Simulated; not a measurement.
# CaS: distorted cells

All numbers below come from DFT PBEsol, scalar-relativistic, plane waves, PAW.

Plane waves to 420 eV, a k mesh through Γ of 8×8×8 on the computed 2-atom cell and Gaussian smearing (0.02 eV); no spin polarisation.

Reference cell:

```yaml
crystal:
  lattice:
    - [0.00000, 2.84300, 2.84300]
    - [2.84300, 0.00000, 2.84300]
    - [2.84300, 2.84300, 0.00000]
  atoms:
    - { symbol: Ca, position: [0.00000, 0.00000, 0.00000] }
    - { symbol: S, position: [0.50000, 0.50000, 0.50000] }
```

Each variant moves atoms of this cell by the vectors given, if any (Å), and then applies a symmetric strain (tensor components, Cartesian axes). The reference cell isn't relaxed at this level. Energies are per atom at zero smearing, counted from the lowest variant. Pressure is positive in compression.

1. strain (xx yy zz yz xz xy, %) 3.07 -5.93 -5.93 -2.34 -3.61 3.61; moves: Ca1 (0.000, -0.071, -0.071); S2 (0.000, 0.071, 0.071)
2. strain (xx yy zz yz xz xy, %) 3.78 3.78 3.78 0.00 0.00 0.00
3. strain (xx yy zz yz xz xy, %) -1.10 -1.10 -1.10 0.00 0.00 0.00
4. strain (xx yy zz yz xz xy, %) 2.12 2.72 -0.36 0.00 -6.00 0.00; moves: Ca1 (0.000, 0.030, 0.000); S2 (0.000, -0.030, 0.000)
5. strain (xx yy zz yz xz xy, %) 1.21 1.21 1.21 0.00 0.00 0.00
6. no strain; moves: S2 (0.016, -0.038, -0.019)
7. strain (xx yy zz yz xz xy, %) -0.42 -0.42 -0.42 0.00 0.00 0.00
8. no strain; moves: S2 (0.033, 0.140, 0.043)

(1) Order the variants by energy, lowest first.

(2) Order them by pressure, highest first.

Results:

(1) 3 (0.0 meV/atom), 7 (0.9 meV/atom), 6 (4.7 meV/atom), 5 (16.8 meV/atom), 8 (20.9 meV/atom), 4 (60.8 meV/atom), 2 (75.3 meV/atom), 1 (154.9 meV/atom). Neighbours within 1 meV/atom are level.

(2) 1 (7.11 GPa), 3 (0.33 GPa), 7 (-0.92 GPa), 8 (-1.15 GPa), 6 (-1.59 GPa), 5 (-3.46 GPa), 4 (-3.64 GPa), 2 (-6.42 GPa).

Timing: 8 timed runs behind this (PBEsol single point; inputs of 2 atoms) took 0.58 to 6.7 s of wall time each (median 1.7 s), on one thread (processor not recorded). The program was a development build.
